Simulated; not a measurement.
**⁸⁵Rb NMR of the central transition in RbGaH₄**

Cell: a Materials Project structure (computed, not necessarily an observed phase).

Space group Pnma (No. 62); a = 9.7179, b = 5.9214, c = 7.8123 Å.

| site | Wyckoff | site symmetry | x | y | z |
| --- | --- | --- | --- | --- | --- |
| Rb | 4c | .m. | 0.6825 | 0.2500 | 0.3375 |
| Ga | 4c | .m. | 0.0621 | 0.2500 | 0.6931 |
| H9 | 4c | .m. | 0.9115 | 0.2500 | 0.6141 |
| H13 | 4c | .m. | 0.1796 | 0.2500 | 0.5506 |
| H17 | 8d | 1 | 0.9182 | 0.9687 | 0.1875 |

One atom of each set is listed.

Level of theory: DFT, r2SCAN, plane waves and PAW, scalar-relativistic, 500 eV cutoff, Γ-centred 3×5×4 k-points, Fermi–Dirac smearing 0.02 eV.

⁸⁵Rb has I = 5/2 and Q = 276.0 mb (Pyykkö 2018); at 14.1 T its Larmor frequency is ν₀ = 58.2 MHz. Only the quadrupole interaction is simulated: positions count from each site's isotropic chemical shift, and shift anisotropy, dipolar and J coupling are left out.

Question: What does the ⁸⁵Rb spectrum (static powder) show for each site?

Answer: 

| site | first shell | C_Q (MHz) | η | P_Q (MHz) | δ_QIS (ppm) | breadth (kHz) |
| --- | --- | --- | --- | --- | --- | --- |
| Rb | 12 H at 3.03–3.56 Å | -5.29 | 0.35 | 5.40 | -51.8 | 19.8 |

δ_QIS = −(ν_Q²/30ν₀²)[I(I+1) − 3/4](1 + η²/3) × 10⁶ ppm with ν_Q = 3|C_Q|/[2I(2I−1)]; it falls as 1/B₀² in ppm, and the breadth as 1/B₀ in kHz.

Without spin–orbit coupling (the program notes it for Rb) the gradients can shift by some per cent, and by up to a factor of two, as the program warns.

Hardware: 1 thread of Intel Xeon 6975P-C (Granite Rapids) (x86_64; 48 cores open to the job, memory cap 2.5 GiB, no GPU), a shared host with a load of 0.4 a core. Wall time 55 s, CPU time 55 s, peak memory 1.7 GiB.
